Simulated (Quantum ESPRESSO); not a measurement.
# ZrN (Fm-3m) in Quantum ESPRESSO: convergence with wavefunction cutoff

Aim: find how far wavefunction cutoff must go before the results for ZrN settle, at PBE. This setting moves, with any that are tied to it; all else stays.

Everything below comes from runs of Quantum ESPRESSO 7.5. Logs are shortened: lines on timing, memory, paths and dates and some standing lists are left out, and cuts for length are marked.

**1. The crystal as given**

The structure is cubic, space group Fm-3m (No. 225). The conventional cell has a = 4.600 Å, b = 4.600 Å, c = 4.600 Å, α = 90.00°, β = 90.00°, γ = 90.00°. Around Zr (site symmetry m-3m) lie 6 N at 2.30 Å. N (site symmetry m-3m) has 6 Zr at 2.30 Å as nearest neighbours.

**2. With wavefunction cutoff 16 Ry**

The input, pw.in:

```
&CONTROL
  calculation = 'scf'
  prefix = 'pwscf'
  outdir = './tmp'
  pseudo_dir = './pseudo'
  tprnfor = .true.
  tstress = .true.
  disk_io = 'nowf'
/
&SYSTEM
  ibrav = 0
  nat = 2
  ntyp = 2
  ecutwfc = 16
  ecutrho = 240
  nbnd = 15
  occupations = 'smearing'
  smearing = 'fd'
  degauss = 0.00999582
/
&ELECTRONS
  conv_thr = 4d-10
  electron_maxstep = 120
  mixing_beta = 0.5
/
ATOMIC_SPECIES
Zr    91.2240 Zr.GGA_PBE-JTH.UPF
N     14.0070 N.GGA_PBE-JTH.UPF
CELL_PARAMETERS angstrom
   0.0000000000    2.3000000000    2.3000000000
   2.3000000000    0.0000000000    2.3000000000
   2.3000000000    2.3000000000    0.0000000000
ATOMIC_POSITIONS crystal
Zr     0.5000000000    0.5000000000    0.5000000000
N      0.0000000000    0.0000000000    0.0000000000
K_POINTS automatic
10 10 10 0 0 0
```

Potentials or basis: JTH 2.0 PBE.

On the command line:

```console
> OMP_NUM_THREADS=1 pw.x -in pw.in > pw.out
```

pw.out:

```text
This program is part of the open-source Quantum ESPRESSO suite
     for quantum simulation of materials; please cite
         "P. Giannozzi et al., J. Phys.:Condens. Matter 21 395502 (2009);
         "P. Giannozzi et al., J. Phys.:Condens. Matter 29 465901 (2017);
         "P. Giannozzi et al., J. Chem. Phys. 152 154105 (2020);
     in publications or presentations arising from this work. More details at

     file Zr.GGA_PBE-JTH.UPF: wavefunction(s)  5S 5P 4D 0D renormalized
     file N.GGA_PBE-JTH.UPF: wavefunction(s)  0S 0P renormalized
     Message from routine setup:
     using ibrav=0 with symmetry is DISCOURAGED, use correct ibrav instead

     G-vector sticks info
     --------------------
     sticks:   dense  smooth     PW     G-vecs:    dense   smooth      PW
     Sum         637     163     61                10369     1411     331

     Using Slab Decomposition

     bravais-lattice index     =            0
     lattice parameter (alat)  =       6.1467  a.u.
     unit-cell volume          =     164.2140 (a.u.)^3
     number of atoms/cell      =            2
     number of atomic types    =            2
     number of electrons       =        17.00
     number of Kohn-Sham states=           15
     kinetic-energy cutoff     =      16.0000  Ry
     charge density cutoff     =     240.0000  Ry
     scf convergence threshold =      4.0E-10
     mixing beta               =       0.5000
     number of iterations used =            8  plain     mixing
     Exchange-correlation= SLA PW PBX PBC
                           (   1   4   3   4   0   0   0)

     celldm(1)=   6.146696  celldm(2)=   0.000000  celldm(3)=   0.000000
     celldm(4)=   0.000000  celldm(5)=   0.000000  celldm(6)=   0.000000

     crystal axes: (cart. coord. in units of alat)
               a(1) = (   0.000000   0.707107   0.707107 )
               a(2) = (   0.707107   0.000000   0.707107 )
               a(3) = (   0.707107   0.707107   0.000000 )

     reciprocal axes: (cart. coord. in units 2 pi/alat)
               b(1) = ( -0.707107  0.707107  0.707107 )
               b(2) = (  0.707107 -0.707107  0.707107 )
               b(3) = (  0.707107  0.707107 -0.707107 )

     PseudoPot. # 1 for Zr read from file:
     Zr.GGA_PBE-JTH.UPF
     Pseudo is Projector augmented-wave + core cor, Zval = 12.0
     Generated using ATOMPAW code
     Shape of augmentation charge: BESSEL
     Using radial grid of 1072 points,  6 beta functions with:
                l(1) =   0
                l(2) =   0
                l(3) =   1
                l(4) =   1
                l(5) =   2
                l(6) =   2
     Q(r) pseudized with 0 coefficients

     PseudoPot. # 2 for N  read from file:
     N.GGA_PBE-JTH.UPF
     Pseudo is Projector augmented-wave + core cor, Zval =  5.0
     Generated using ATOMPAW code
     Shape of augmentation charge: SINC**2
     Using radial grid of  933 points,  4 beta functions with:
                l(1) =   0
                l(2) =   0
                l(3) =   1
                l(4) =   1
     Q(r) pseudized with 0 coefficients

     atomic species   valence    mass     pseudopotential
     Zr               12.00    91.22400     Zr( 1.00)
     N                 5.00    14.00700     N ( 1.00)

     48 Sym. Ops., with inversion, found

   Cartesian axes

     site n.     atom                  positions (alat units)
         1        Zr     tau(   1) = (   0.7071068   0.7071068   0.7071068  )
         2        N      tau(   2) = (   0.0000000   0.0000000   0.0000000  )

     number of k points=    47  Fermi-Dirac smearing, width (Ry)=  0.0100
                       cart. coord. in units 2pi/alat
        k(    1) = (   0.0000000   0.0000000   0.0000000), wk =   0.0020000
        k(    2) = (   0.0707107   0.0707107  -0.0707107), wk =   0.0160000
        k(    3) = (   0.1414214   0.1414214  -0.1414214), wk =   0.0160000
        k(    4) = (   0.2121320   0.2121320  -0.2121320), wk =   0.0160000
        k(    5) = (   0.2828427   0.2828427  -0.2828427), wk =   0.0160000
        k(    6) = (  -0.3535534  -0.3535534   0.3535534), wk =   0.0080000
[... 39 lines left out ...]
        k(   46) = (  -0.0707107  -0.3535534   0.6363961), wk =   0.0480000
        k(   47) = (  -0.7071068   0.2828427   0.0000000), wk =   0.0240000

     Dense  grid:    10369 G-vectors     FFT dimensions: (  32,  32,  32)

     Smooth grid:     1411 G-vectors     FFT dimensions: (  15,  15,  15)

     Check: negative core charge=   -0.000024

     Initial potential from superposition of free atoms

     starting charge      16.9959, renormalised to      17.0000
     Starting wfcs are   26 randomized atomic wfcs

     Self-consistent Calculation

     iteration #  1     ecut=    16.00 Ry     beta= 0.50
     Davidson diagonalization with overlap
     ethr =  1.00E-02,  avg # of iterations =  2.9

     total energy              =    -335.09438341 Ry
     estimated scf accuracy    <       0.32203230 Ry
[... 50 lines left out ...]
     iteration #  9     ecut=    16.00 Ry     beta= 0.50
     Davidson diagonalization with overlap
     ethr =  2.00E-11,  avg # of iterations =  1.9

     End of self-consistent calculation

          k = 0.0000 0.0000 0.0000 (   169 PWs)   bands (ev):

   -31.9641  -9.6202  -9.6202  -9.6202  -0.0601  15.2376  15.2376  15.2376
    17.1768  17.1768  17.1768  19.1221  19.1221  19.6073  26.7331

          k = 0.0707 0.0707-0.0707 (   172 PWs)   bands (ev):
[... 141 lines left out ...]
   -31.7824 -10.4233 -10.1715  -9.9063   0.7112  12.5374  12.8169  13.5336
    16.2990  21.4435  21.5624  22.4033  22.7457  27.8048  27.9004

          k =-0.7071 0.0000 0.0000 (   190 PWs)   bands (ev):

   -31.7812 -10.5264  -9.9707  -9.9707   0.3501  12.8706  14.1017  14.4142
    14.4142  20.9020  21.9930  22.1305  22.1305  27.0401  27.1468

          k = 0.2828 0.1414 0.0000 (   171 PWs)   bands (ev):

   -31.8895 -10.1539  -9.7796  -9.6787   0.8109  11.8473  13.3761  13.8282
    16.8803  19.3615  19.7645  20.1192  21.9164  24.8870  30.0774

          k = 0.3536 0.2121-0.0707 (   176 PWs)   bands (ev):
[... 51 lines left out ...]
   -31.7865 -10.3286 -10.2876  -9.8905   1.0145  11.7211  12.7646  12.8599
    17.9635  19.8555  21.6383  22.2034  24.0924  28.9026  28.9697

          k =-0.7071 0.1414 0.0000 (   182 PWs)   bands (ev):

   -31.7810 -10.4721 -10.0244  -9.9942   0.5346  12.8586  13.3173  13.6639
    15.7635  21.4493  21.5190  22.1342  22.5513  27.5193  27.5929

          k =-0.1414-0.4243 0.7071 (   185 PWs)   bands (ev):
[... 6 lines left out ...]
   -31.7848 -10.3565 -10.2003  -9.9615   0.9933  11.8809  12.7194  12.8246
    18.7225  18.8785  21.9638  22.1048  23.8461  28.8414  29.5417

          k =-0.7071 0.2828 0.0000 (   178 PWs)   bands (ev):

   -31.7805 -10.3309 -10.1603 -10.0432   0.8505  12.3635  12.8467  12.9199
    17.7408  19.7936  21.7857  22.1405  23.4515  28.9281  29.0236

     the Fermi energy is    17.6761 ev

!    total energy              =    -335.16818713 Ry
     total all-electron energy =      -335.168187 Ry
     estimated scf accuracy    <          3.3E-10 Ry
     smearing contrib. (-TS)   =      -0.00305430 Ry
     internal energy E=F+TS    =    -335.16513283 Ry

     The total energy is F=E-TS. E is the sum of the following terms:
     one-electron contribution =      -1.85478910 Ry
     hartree contribution      =      14.25210026 Ry
     xc contribution           =     -19.81207924 Ry
     ewald contribution        =    -104.17999605 Ry
     one-center paw contrib.   =    -223.57036871 Ry

     convergence has been achieved in   9 iterations

     Forces acting on atoms (cartesian axes, Ry/au):

     atom    1 type  1   force =    -0.00000000   -0.00000000    0.00000000
     atom    2 type  2   force =     0.00000000    0.00000000   -0.00000000

     Total force =     0.000000     Total SCF correction =     0.000000

     Computing stress (Cartesian axis) and pressure

          total   stress  (Ry/bohr**3)                   (kbar)     P=     -716.14
  -0.00486824  -0.00000000  -0.00000000         -716.14       -0.00       -0.00
  -0.00000000  -0.00486824  -0.00000000           -0.00     -716.14       -0.00
  -0.00000000  -0.00000000  -0.00486824           -0.00       -0.00     -716.14

=------------------------------------------------------------------------------=
   JOB DONE.
=------------------------------------------------------------------------------=
```

Run time: 4.6 s. Hardware: 1 thread of Arm Neoverse V1, shared host; peak memory 0.06 GiB.

Results:

| Property | Result |
| --- | --- |
| Free energy | -4560.1955 eV |
| Band gap on the k mesh | none (metal or under the smearing width) |

**3. With wavefunction cutoff 20 Ry**

Edit pw.in of step 2 so:

```diff
@@ -13,3 +13,3 @@
   ntyp = 2
-  ecutwfc = 16
+  ecutwfc = 20
   ecutrho = 240
```

Potentials or basis: JTH 2.0 PBE.

On the command line:

```console
> OMP_NUM_THREADS=1 pw.x -in pw.in > pw.out
```

Wall time 6.7 s (1 thread of Arm Neoverse V1, shared host); peak memory 0.06 GiB.

Results:

| Property | Result |
| --- | --- |
| Free energy | -4563.3647 eV |
| Band gap on the k mesh | none (metal or under the smearing width) |

**4. With wavefunction cutoff 24 Ry**

Edit pw.in of step 3 so:

```diff
@@ -13,3 +13,3 @@
   ntyp = 2
-  ecutwfc = 20
+  ecutwfc = 24
   ecutrho = 240
```

On the command line:

```console
> OMP_NUM_THREADS=1 pw.x -in pw.in > pw.out
```

Wall time 6.5 s (1 thread of Arm Neoverse V1, shared host); peak memory 0.06 GiB.

Results:

- Free energy: -4565.2308 eV
- Band gap on the k mesh: none (metal or under the smearing width)

**5. With wavefunction cutoff 28 Ry**

Edit pw.in of step 4 so:

```diff
@@ -13,3 +13,3 @@
   ntyp = 2
-  ecutwfc = 24
+  ecutwfc = 28
   ecutrho = 240
```

On the command line:

```console
> OMP_NUM_THREADS=1 pw.x -in pw.in > pw.out
```

It took 9.2 s on 1 thread of Arm Neoverse V1, shared host; peak memory 0.06 GiB.

What came out:

| Property | Result |
| --- | --- |
| Free energy | -4566.3291 eV |
| Band gap on the k mesh | none (metal or under the smearing width) |

**6. With wavefunction cutoff 32 Ry**

Edit pw.in of step 5 so:

```diff
@@ -13,4 +13,4 @@
   ntyp = 2
-  ecutwfc = 28
-  ecutrho = 240
+  ecutwfc = 32
+  ecutrho = 256
   nbnd = 15
```

Potentials or basis: JTH 2.0 PBE.

On the command line:

```console
> OMP_NUM_THREADS=1 pw.x -in pw.in > pw.out
```

Wall time 11 s (1 thread of Arm Neoverse V1, shared host); peak memory 0.07 GiB.

It converged, with:

```
Free energy            : -4566.8832 eV
Band gap on the k mesh : none (metal or under the smearing width)
```

**7. With wavefunction cutoff 36 Ry**

Edit pw.in of step 6 so:

```diff
@@ -13,4 +13,4 @@
   ntyp = 2
-  ecutwfc = 32
-  ecutrho = 256
+  ecutwfc = 36
+  ecutrho = 288
   nbnd = 15
```

On the command line:

```console
> OMP_NUM_THREADS=1 pw.x -in pw.in > pw.out
```

It took 11 s on 1 thread of Arm Neoverse V1, shared host; peak memory 0.09 GiB.

The run converged. Its results:

| Property | Result |
| --- | --- |
| Free energy | -4567.1443 eV |
| Band gap on the k mesh | none (metal or under the smearing width) |

**8. With wavefunction cutoff 40 Ry**

Edit pw.in of step 7 so:

```diff
@@ -13,4 +13,4 @@
   ntyp = 2
-  ecutwfc = 36
-  ecutrho = 288
+  ecutwfc = 40
+  ecutrho = 320
   nbnd = 15
```

On the command line:

```console
> OMP_NUM_THREADS=1 pw.x -in pw.in > pw.out
```

It took 12 s on 1 thread of Arm Neoverse V1, shared host; peak memory 0.1 GiB.

Results (log left out):

```
Free energy            : -4567.2728 eV
Band gap on the k mesh : none (metal or under the smearing width)
```

**9. With wavefunction cutoff 48 Ry**

Edit pw.in of step 8 so:

```diff
@@ -13,4 +13,4 @@
   ntyp = 2
-  ecutwfc = 40
-  ecutrho = 320
+  ecutwfc = 48
+  ecutrho = 384
   nbnd = 15
```

Potentials or basis: JTH 2.0 PBE.

On the command line:

```console
> OMP_NUM_THREADS=1 pw.x -in pw.in > pw.out
```

Wall time 18 s (1 thread of Arm Neoverse V1, shared host); peak memory 0.12 GiB.

The run converged. Its results:

```
Free energy            : -4567.3501 eV
Band gap on the k mesh : none (metal or under the smearing width)
```

**10. With wavefunction cutoff 60 Ry**

Edit pw.in of step 9 so:

```diff
@@ -13,4 +13,4 @@
   ntyp = 2
-  ecutwfc = 48
-  ecutrho = 384
+  ecutwfc = 60
+  ecutrho = 480
   nbnd = 15
```

On the command line:

```console
> OMP_NUM_THREADS=1 pw.x -in pw.in > pw.out
```

It took 18 s on 1 thread of Arm Neoverse V1, shared host; peak memory 0.15 GiB.

The run converged. Its results:

- Free energy: -4567.3578 eV
- Pressure: -0.9 GPa
- Band gap on the k mesh: none (metal or under the smearing width)

**11. Result**

```tsv
wavefunction cutoff	energy less the tightest run, at zero smearing (meV/atom)	SCF cycles	CPU time (s)	peak memory (GiB)
16 Ry	3580.79	9	4.6	0.06
20 Ry	1996.14	10	6.7	0.06
24 Ry	1063.34	11	6.5	0.06
28 Ry	514.29	10	9.2	0.06
32 Ry	237.25	11	11	0.07
36 Ry	106.70	10	11	0.09
40 Ry	42.50	11	12	0.1
48 Ry	3.81	11	18	0.12
60 Ry	0.00	11	18	0.15
```

Not settled before the last step: the energy (to 1 meV/atom). The tightest run that finished is the yardstick and may itself not be fully converged.
